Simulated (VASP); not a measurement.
PtS, 4 atoms in the cell. Symmetry: P4_2/mmc, No. 131, tetragonal system. The conventional cell has a = 3.494 Å, b = 3.494 Å, c = 6.116 Å, α = 90.00°, β = 90.00°, γ = 90.00°. Pt (site symmetry mmm) has 4 S at 2.32 Å as nearest neighbours. Around S (site symmetry -4m2) lie 4 Pt at 2.32 Å. The cell comes from a database or a generator and needn't be the stable form of this composition.

- Program: VASP 6.6.1
- Task: relaxation of cell and atoms
- Functional: PBEsol
- Potentials or basis: VASP PAW PBE potentials, release 64 (Pt, S)
- Cutoff: 300 eV
- k mesh: 10 × 10 × 6
- Occupations: gaussian, width 0.02 eV
- Spin: no spin polarisation
- Further INCAR settings: ALGO = Normal; EDIFF = 1e-07; IBRION = 2; EDIFFG = -0.005; NSW = 90; ISIF = 3

Potentials or basis: VASP PAW PBE potentials, release 64 (Pt, S).

Command:

```bash
$ cat potpaw_PBE.64/Pt/POTCAR potpaw_PBE.64/S/POTCAR > POTCAR
$ mpirun -np 1 vasp_std > vasp.out
```

Hardware: 1 thread of Intel(R) Xeon(R) Platinum 8488C (Sapphire Rapids) (shared host).

Task: Estimate the wall time of this run.

Result: It took 110 s on 1 thread of Intel(R) Xeon(R) Platinum 8488C (Sapphire Rapids), with other jobs on the host, peak memory 0.17 GiB. Counts: scf iterations 55, k points 84, ion steps 6.
